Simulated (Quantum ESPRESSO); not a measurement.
# SnSb (Stistaite) (R-3m) in Quantum ESPRESSO: convergence with smearing width

Aim: find how far smearing width must go before the results for SnSb (Stistaite) settle, at PBE. This setting moves, with any that are tied to it; all else stays.

All numbers are computed with Quantum ESPRESSO 7.5; they aren't measurements. Logs are shortened: lines on timing, memory, paths and dates and some standing lists are left out, and cuts for length are marked.

### Step 1. The structure

Symmetry: R-3m, No. 166, trigonal system. The conventional cell has a = 4.307 Å, b = 4.307 Å, c = 10.721 Å, α = 90.00°, β = 90.00°, γ = 120.00°. Sb (site symmetry -3m) is surrounded by 6 Sn at 3.06 Å. Sn (site symmetry -3m) has 6 Sb at 3.06 Å as nearest neighbours.

### Step 2. With smearing width 0.5 eV

Input file pw.in:

```
&CONTROL
  calculation = 'scf'
  prefix = 'pwscf'
  outdir = './tmp'
  pseudo_dir = './pseudo'
  tprnfor = .true.
  tstress = .true.
  disk_io = 'nowf'
/
&SYSTEM
  ibrav = 0
  nat = 2
  ntyp = 2
  ecutwfc = 70
  nbnd = 22
  occupations = 'smearing'
  smearing = 'fd'
  degauss = 0.03674932
/
&ELECTRONS
  conv_thr = 4d-10
  electron_maxstep = 120
  mixing_beta = 0.5
/
ATOMIC_SPECIES
Sb   121.7600 51_Sb_15_2.3_2.4_pbe_n_v1.0.upf
Sn   118.7100 50_Sn_14_2.5_3.0_pbe_n_v1.0.upf
CELL_PARAMETERS angstrom
   2.1534146819    1.2432745463    3.5737473948
  -2.1534146819    1.2432745463    3.5737473948
   0.0000000000   -2.4865490925    3.5737473948
ATOMIC_POSITIONS crystal
Sb     0.5000000000    0.5000000000    0.5000000000
Sn     0.0000000000    0.0000000000    0.0000000000
K_POINTS automatic
8 8 8 0 0 0
```

Potentials or basis: SPMS 1.0 PBE.

The run is started by

```sh
OMP_NUM_THREADS=1 pw.x -in pw.in > pw.out
```

pw.out:

```text
This program is part of the open-source Quantum ESPRESSO suite
     for quantum simulation of materials; please cite
         "P. Giannozzi et al., J. Phys.:Condens. Matter 21 395502 (2009);
         "P. Giannozzi et al., J. Phys.:Condens. Matter 29 465901 (2017);
         "P. Giannozzi et al., J. Chem. Phys. 152 154105 (2020);
     in publications or presentations arising from this work. More details at

     Message from routine setup:
     using ibrav=0 with symmetry is DISCOURAGED, use correct ibrav instead

     G-vector sticks info
     --------------------
     sticks:   dense  smooth     PW     G-vecs:    dense   smooth      PW
     Sum        1291    1291    383                30665    30665    5029

     Using Slab Decomposition

     bravais-lattice index     =            0
     lattice parameter (alat)  =       8.2273  a.u.
     unit-cell volume          =     387.4061 (a.u.)^3
     number of atoms/cell      =            2
     number of atomic types    =            2
     number of electrons       =        29.00
     number of Kohn-Sham states=           22
     kinetic-energy cutoff     =      70.0000  Ry
     charge density cutoff     =     280.0000  Ry
     scf convergence threshold =      4.0E-10
     mixing beta               =       0.5000
     number of iterations used =            8  plain     mixing
     Exchange-correlation= PBE
                           (   1   4   3   4   0   0   0)

     celldm(1)=   8.227277  celldm(2)=   0.000000  celldm(3)=   0.000000
     celldm(4)=   0.000000  celldm(5)=   0.000000  celldm(6)=   0.000000

     crystal axes: (cart. coord. in units of alat)
               a(1) = (   0.494619   0.285568   0.820855 )
               a(2) = (  -0.494619   0.285568   0.820855 )
               a(3) = (   0.000000  -0.571136   0.820855 )

     reciprocal axes: (cart. coord. in units 2 pi/alat)
               b(1) = (  1.010880  0.583632  0.406081 )
               b(2) = ( -1.010880  0.583632  0.406081 )
               b(3) = ( -0.000000 -1.167264  0.406081 )

     PseudoPot. # 1 for Sb read from file:
     51_Sb_15_2.3_2.4_pbe_n_v1.0.upf
     Pseudo is Norm-conserving + core correction, Zval = 15.0
     Generated using ONCVPSP code by D. R. Hamann
     Using radial grid of 1434 points,  8 beta functions with:
                l(1) =   0
                l(2) =   0
                l(3) =   1
                l(4) =   1
                l(5) =   2
                l(6) =   2
                l(7) =   3
                l(8) =   3

     PseudoPot. # 2 for Sn read from file:
     50_Sn_14_2.5_3.0_pbe_n_v1.0.upf
     Pseudo is Norm-conserving + core correction, Zval = 14.0
     Generated using ONCVPSP code by D. R. Hamann
     Using radial grid of 1640 points,  6 beta functions with:
                l(1) =   0
                l(2) =   0
                l(3) =   1
                l(4) =   1
                l(5) =   2
                l(6) =   2

     atomic species   valence    mass     pseudopotential
     Sb               15.00   121.76000     Sb( 1.00)
     Sn               14.00   118.71000     Sn( 1.00)

     12 Sym. Ops., with inversion, found

   Cartesian axes

     site n.     atom                  positions (alat units)
         1        Sb     tau(   1) = (   0.0000000   0.0000000   1.2312829  )
         2        Sn     tau(   2) = (   0.0000000   0.0000000   0.0000000  )

     number of k points=    65  Fermi-Dirac smearing, width (Ry)=  0.0367
                       cart. coord. in units 2pi/alat
        k(    1) = (   0.0000000   0.0000000   0.0000000), wk =   0.0039062
        k(    2) = (  -0.0000000  -0.1459080   0.0507601), wk =   0.0234375
        k(    3) = (  -0.0000000  -0.2918159   0.1015201), wk =   0.0234375
        k(    4) = (  -0.0000000  -0.4377239   0.1522802), wk =   0.0234375
        k(    5) = (   0.0000000   0.5836318  -0.2030403), wk =   0.0117188
        k(    6) = (  -0.1263600  -0.0729540   0.1015201), wk =   0.0234375
[... 57 lines left out ...]
        k(   64) = (   0.8845200   0.3647699  -0.2030403), wk =   0.0234375
        k(   65) = (   0.0000000   0.0000000  -0.6091208), wk =   0.0039062

     Dense  grid:    30665 G-vectors     FFT dimensions: (  45,  45,  45)

     Initial potential from superposition of free atoms

     starting charge      28.9979, renormalised to      29.0000
     Starting wfcs are   18 randomized atomic wfcs +    4 random wfcs

     Self-consistent Calculation

     iteration #  1     ecut=    70.00 Ry     beta= 0.50
     Davidson diagonalization with overlap
     ethr =  1.00E-02,  avg # of iterations =  4.7

     Threshold (ethr) on eigenvalues was too large:
     Diagonalizing with lowered threshold

     Davidson diagonalization with overlap
     ethr =  2.83E-05,  avg # of iterations =  8.5

     total energy              =    -313.45329094 Ry
     estimated scf accuracy    <       0.00834329 Ry
[... 43 lines left out ...]
     iteration #  8     ecut=    70.00 Ry     beta= 0.50
     Davidson diagonalization with overlap
     ethr =  2.50E-12,  avg # of iterations =  2.4

     End of self-consistent calculation

          k = 0.0000 0.0000 0.0000 (  3803 PWs)   bands (ev):

   -17.5034 -17.5034 -17.4950 -17.4936 -17.4936 -10.1002 -10.1002 -10.0903
   -10.0901 -10.0901  -0.3904   8.9608  10.4437  10.6393  10.6393  15.9337
    15.9337  15.9962  16.6780  16.8932  16.8932  18.4853

          k =-0.0000-0.1459 0.0508 (  3807 PWs)   bands (ev):
[... 151 lines left out ...]
   -17.5021 -17.5018 -17.4933 -17.4916 -17.4899 -10.1152 -10.1053 -10.0902
   -10.0837 -10.0820   0.9832   4.9079   9.9539  10.2038  10.9209  13.9523
    14.4522  14.9357  16.6576  20.1070  20.4686  23.0130

          k = 0.0000 0.2918 0.0508 (  3815 PWs)   bands (ev):

   -17.5025 -17.5025 -17.4943 -17.4925 -17.4914 -10.1108 -10.1006 -10.0912
   -10.0861 -10.0855   0.2552   6.5252   9.9371  10.0611  11.8883  13.4980
    15.5323  15.5780  15.8994  18.6175  18.9183  20.9302

          k =-0.1264-0.0730 0.2538 (  3833 PWs)   bands (ev):
[... 79 lines left out ...]
   -17.5036 -17.5007 -17.4932 -17.4903 -17.4887 -10.1210 -10.1040 -10.0894
   -10.0823 -10.0769   2.3483   4.3410   7.1549   7.9573  11.0694  14.1760
    16.2386  17.9162  18.4975  19.2401  22.3281  23.0919

          k = 0.6318-0.0730-0.2030 (  3826 PWs)   bands (ev):

   -17.5027 -17.5009 -17.4920 -17.4905 -17.4899 -10.1165 -10.1094 -10.0870
   -10.0839 -10.0796   2.1456   3.7375   8.4922   8.7609  11.9585  12.6190
    16.0888  16.5959  18.4221  18.7468  21.8011  21.8304

          k = 0.5054 0.2918-0.2538 (  3853 PWs)   bands (ev):
[... 31 lines left out ...]
   -17.5026 -17.5008 -17.4926 -17.4912 -17.4905 -10.1115 -10.1114 -10.0865
   -10.0844 -10.0830   1.3759   4.6021   7.9628  10.7461  11.5538  13.3038
    14.3505  17.2249  18.1596  18.5832  20.2746  21.5474

          k = 0.0000 0.7295 0.0508 (  3838 PWs)   bands (ev):

   -17.5029 -17.5007 -17.4923 -17.4911 -17.4893 -10.1171 -10.1085 -10.0876
   -10.0827 -10.0801   2.1325   3.8896   7.5662   9.8737  10.6347  14.3234
    15.1268  17.5820  17.9827  19.2466  19.8530  23.1591

          k = 0.0000 0.5836 0.1015 (  3842 PWs)   bands (ev):

   -17.5031 -17.5010 -17.4938 -17.4903 -17.4887 -10.1211 -10.1032 -10.0909
   -10.0807 -10.0788   1.9107   4.3312   7.9380   9.3347   9.9364  15.3385
    15.6025  16.1943  17.2459  21.2332  21.7517  22.9548

          k =-0.1264-0.0730 0.4061 (  3820 PWs)   bands (ev):
[... 79 lines left out ...]
   -17.5011 -17.5011 -17.4933 -17.4903 -17.4903 -10.1135 -10.1135 -10.0891
   -10.0822 -10.0822   1.7656   3.2418  11.2526  11.2526  12.3745  12.3745
    12.7491  13.0864  20.6812  21.3813  21.5147  21.5148

     the Fermi energy is    11.4241 ev

!    total energy              =    -313.45459705 Ry
     estimated scf accuracy    <          2.2E-10 Ry
     smearing contrib. (-TS)   =      -0.06175439 Ry
     internal energy E=F+TS    =    -313.39284266 Ry

     The total energy is F=E-TS. E is the sum of the following terms:
     one-electron contribution =     -93.32052998 Ry
     hartree contribution      =      62.79282119 Ry
     xc contribution           =     -76.50835840 Ry
     ewald contribution        =    -206.35677547 Ry

     convergence has been achieved in   8 iterations

     Forces acting on atoms (cartesian axes, Ry/au):

     atom    1 type  1   force =     0.00000000    0.00000000   -0.00000000
     atom    2 type  2   force =    -0.00000000    0.00000000   -0.00000000

     Total force =     0.000000     Total SCF correction =     0.000000

     Computing stress (Cartesian axis) and pressure

          total   stress  (Ry/bohr**3)                   (kbar)     P=       33.13
   0.00023158   0.00000000   0.00000000           34.07        0.00        0.00
   0.00000000   0.00023158  -0.00000000            0.00       34.07       -0.00
  -0.00000000  -0.00000000   0.00021250           -0.00       -0.00       31.26

=------------------------------------------------------------------------------=
   JOB DONE.
=------------------------------------------------------------------------------=
```

It took 90 s on 1 thread of Intel Xeon at 2.70GHz, shared host; peak memory 0.16 GiB.

Results:

```yaml
Free_energy: -4264.7671 eV
Pressure: 3.3 GPa
Band_gap_on_the_k_mesh: none (metal or under the smearing width)
```

### Step 3. With smearing width 0.3 eV

Changes to pw.in since step 2:

```diff
@@ -17,3 +17,3 @@
   smearing = 'fd'
-  degauss = 0.03674932
+  degauss = 0.02204959
 /
```

Potentials or basis: SPMS 1.0 PBE.

The run is started by

```sh
OMP_NUM_THREADS=1 pw.x -in pw.in > pw.out
```

Wall time 83 s (1 thread of Intel Xeon at 2.70GHz, shared host); peak memory 0.16 GiB.

What came out:

| Item | Value |
| --- | --- |
| Free energy | -4264.4986 eV |
| Pressure | 2.4 GPa |
| Band gap on the k mesh | none (metal or under the smearing width) |

### Step 4. With smearing width 0.2 eV

Changes to pw.in since step 3:

```diff
@@ -17,3 +17,3 @@
   smearing = 'fd'
-  degauss = 0.02204959
+  degauss = 0.01469973
 /
```

The run is started by

```sh
OMP_NUM_THREADS=1 pw.x -in pw.in > pw.out
```

Wall time 80 s (1 thread of Intel Xeon at 2.70GHz, shared host); peak memory 0.16 GiB.

Results:

* Free energy: -4264.4132 eV
* Pressure: 2.1 GPa
* Band gap on the k mesh: none (metal or under the smearing width)

### Step 5. With smearing width 0.136 eV

Changes to pw.in since step 4:

```diff
@@ -17,3 +17,3 @@
   smearing = 'fd'
-  degauss = 0.01469973
+  degauss = 0.00999582
 /
```

The run is started by

```sh
OMP_NUM_THREADS=1 pw.x -in pw.in > pw.out
```

Run time: 78 s. Hardware: 1 thread of Intel Xeon at 2.70GHz, shared host; peak memory 0.16 GiB.

What came out:

```
Free energy            : -4264.3756 eV
Pressure               : 2.0 GPa
Band gap on the k mesh : none (metal or under the smearing width)
```

### Step 6. With smearing width 0.1 eV

Changes to pw.in since step 5:

```diff
@@ -17,3 +17,3 @@
   smearing = 'fd'
-  degauss = 0.00999582
+  degauss = 0.00734986
 /
```

Potentials or basis: SPMS 1.0 PBE.

The run is started by

```sh
OMP_NUM_THREADS=1 pw.x -in pw.in > pw.out
```

It took 87 s on 1 thread of Intel Xeon at 2.70GHz, shared host; peak memory 0.16 GiB.

It converged, with:

* Free energy: -4264.3608 eV
* Pressure: 1.9 GPa
* Band gap on the k mesh: none (metal or under the smearing width)

### Step 7. With smearing width 0.05 eV

Changes to pw.in since step 6:

```diff
@@ -17,3 +17,3 @@
   smearing = 'fd'
-  degauss = 0.00734986
+  degauss = 0.00367493
 /
```

The run is started by

```sh
OMP_NUM_THREADS=1 pw.x -in pw.in > pw.out
```

Wall time 82 s (1 thread of Intel Xeon at 2.70GHz, shared host); peak memory 0.16 GiB.

It converged, with:

* Free energy: -4264.3494 eV
* Pressure: 1.8 GPa
* Band gap on the k mesh: none (metal or under the smearing width)

### Step 8. With smearing width 0.025 eV

Changes to pw.in since step 7:

```diff
@@ -17,3 +17,3 @@
   smearing = 'fd'
-  degauss = 0.00367493
+  degauss = 0.00183747
 /
```

The run is started by

```sh
OMP_NUM_THREADS=1 pw.x -in pw.in > pw.out
```

Run time: 2 min. Hardware: 1 thread of Intel Xeon at 2.70GHz, shared host; peak memory 0.16 GiB.

It converged, with:

| Item | Value |
| --- | --- |
| Free energy | -4264.3478 eV |
| Pressure | 1.8 GPa |
| Band gap on the k mesh | none (metal or under the smearing width) |

### Step 9. With smearing width 0.01 eV

Changes to pw.in since step 8:

```diff
@@ -17,3 +17,3 @@
   smearing = 'fd'
-  degauss = 0.00183747
+  degauss = 0.00073499
 /
```

Potentials or basis: SPMS 1.0 PBE.

The run is started by

```sh
OMP_NUM_THREADS=1 pw.x -in pw.in > pw.out
```

It took 82 s on 1 thread of Intel Xeon at 2.70GHz, shared host; peak memory 0.16 GiB.

It converged, with:

```
Free energy : -4264.3477 eV
Pressure    : 1.8 GPa
```

### Step 10. Summary

```
smearing width  energy less the tightest run, at zero smearing (meV/atom)  pressure (GPa)  SCF cycles  CPU time (s)  peak memory (GiB)
        0.5 eV                                                       0.36            3.31           8            90               0.16
        0.3 eV                                                       0.48            2.43           8            83               0.16
        0.2 eV                                                       1.96            2.13           8            80               0.16
      0.136 eV                                                       2.33            1.99           8            78               0.16
        0.1 eV                                                       1.91            1.92           8            87               0.16
       0.05 eV                                                       0.57            1.84           8            82               0.16
      0.025 eV                                                       0.07            1.81           8           120               0.16
       0.01 eV                                                       0.00            1.81           8            82               0.16
```

Against the tightest run, the energy stays within 1 meV/atom from 0.05 eV on; the pressure stays within 0.1 GPa from 0.05 eV on. Narrower smearing needs a denser k mesh, so at a fixed mesh the narrowest width isn't the most accurate. The tightest run that finished is the yardstick and may itself not be fully converged.
